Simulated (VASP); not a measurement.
Write the native input for VASP 6.6.1 that does the following.

- Task: single point
- Functional: PBE
- Dispersion: D3(BJ)
- Potentials or basis: VASP PAW PBE potentials, release 64 (Sc_sv, H, O)
- Cutoff: 520 eV
- k mesh: 9 × 9 × 9
- Occupations: gaussian, width 0.05 eV
- Spin: no spin polarisation
- Dipole correction: no
- Further INCAR settings: ALGO = Fast; EDIFF = 1e-07; NBANDS = 20

The structure of ScHO2 lies in POSCAR:

```
ScHO2
1.0
    1.6051195722      0.9267162171      4.4909599957
   -1.6051195722      0.9267162171      4.4909599957
    0.0000000000     -1.8534324342      4.4909599957
Sc H O
1 1 2
Direct
   -0.0738658933     -0.0738658933      0.0475304932
    0.5000000000      0.5000000000      0.5000000000
    0.5897283850      0.5897283850      0.5897283850
    0.4102716150      0.4102716150      0.4102716150
```

The cell comes from a database or a generator and needn't be the stable form of this composition.

The cell isn't the ideal one: atom 1 (Sc) moved by (-0.225, -0.450) A along y and z.

The input as run:

INCAR

```
SYSTEM = ScHO2
ALGO = Fast
EDIFF = 1E-7
ENCUT = 520
GGA = PE
ISIF = 2
ISMEAR = 0
IVDW = 12
LASPH = .True.
LCHARG = .False.
LREAL = .False.
LWAVE = .False.
NBANDS = 20
NELM = 100
PREC = Accurate
SIGMA = 0.05
```

KPOINTS

```
k-points
0
Gamma
  9 9 9
  0 0 0
```

Potentials or basis: VASP PAW PBE potentials, release 64 (Sc_sv, H, O).

Launch:

```sh
$ cat potpaw_PBE.64/Sc_sv/POTCAR potpaw_PBE.64/H/POTCAR potpaw_PBE.64/O/POTCAR > POTCAR
$ mpirun -np 1 vasp_std > vasp.out
```

It gave:

| Item | Value |
| --- | --- |
| Pressure | 13.7 GPa |
| Largest force | 8.575 eV/Å |
| Band gap on the k mesh | 2.59 eV, indirect (least direct gap 3.44 eV) |
| Dispersion energy per atom | -0.166 eV |

Caveat: an odd mesh through Γ misses points on the zone boundary, where band edges often lie; forces of over 1 eV/Å show positions far from the minimum, so gaps and moduli don't describe the material at rest.

It took 3 min on 1 thread of Intel(R) Xeon(R) Platinum 8488C (Sapphire Rapids) (shared host), peak memory 0.33 GiB.
